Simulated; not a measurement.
**LiPd, one cell by several methods**

```
CELL_PARAMETERS angstrom
2.76700 -0.02075 0.00000
-1.40147 2.40667 0.00000
0.00000 0.00000 4.14900
ATOMIC_POSITIONS crystal
Li 0.66667 0.33333 0.00000
Pd 0.00000 0.00000 0.50000
```

Atom numbers follow the list: Li1, Pd2.

The cell is COD entry 1540314, as deposited and not checked against the literature; nothing was relaxed. The listed cell was then made from it by scaling, straining or moving an atom.

Spin polarisation is left out, and whether a magnetic state lies lower isn't shown here.

Levels of theory: DFT, PBE, PAW with the program's default frozen-core files, scalar-relativistic; DFT, PBE, all-electron PAW with datasets made for the crystal, scalar-relativistic; DFT, PBE, all-electron LAPW, scalar-relativistic.

For PAW: a Γ-centred 14×14×8 k mesh, Fermi–Dirac smearing of 0.05 eV, cutoff 420 eV, no spin polarisation. The crystal-made all-electron datasets (AE datasets) take a cutoff of 260 eV at this cell. LAPW targets a basis error of 0.25 meV/atom. The runs share mesh, smearing and spin set-up. Plane-wave (PAW) pressures include the program's estimate of the Pulay term.

Stress and pressure are positive in compression.

The change that made this cell: xy engineering shear strain of -1.5 %.

Spin–orbit coupling is left out, which moves gradients at and beside heavy atoms by some per cent and at worst by a factor of two.

In a metal, gradients converge slowly with the k mesh: the values move by tens of per cent from one mesh to another, at times in sign, so only the comparison on one mesh counts.

```
                             quantity     PAW  AE datasets    LAPW
                       pressure (GPa)    2.37         2.34    2.34
                      stress xx (GPa)    2.82         2.77    2.77
                      stress yy (GPa)    2.86         2.81    2.81
                      stress zz (GPa)    1.44         1.43    1.43
                      stress xy (GPa)    0.92         0.92    0.92
               force on Li1, x (eV/Å)   0.021        0.021   0.021
               force on Pd2, x (eV/Å)  -0.021       -0.021  -0.021
field gradient Vzz at Pd2 (10²¹ V/m²)    9.84         9.55       –
```

PAW's pressure differs from the LAPW value by +0.03 GPa. Datasets made for the crystal and LAPW share parts of one code, so their agreement isn't an independent check.

Run times: 3 timed runs behind this (inputs of 2 atoms) took 8.5 to 78 s of wall time each, on one thread (processor not recorded). The program was a development build.
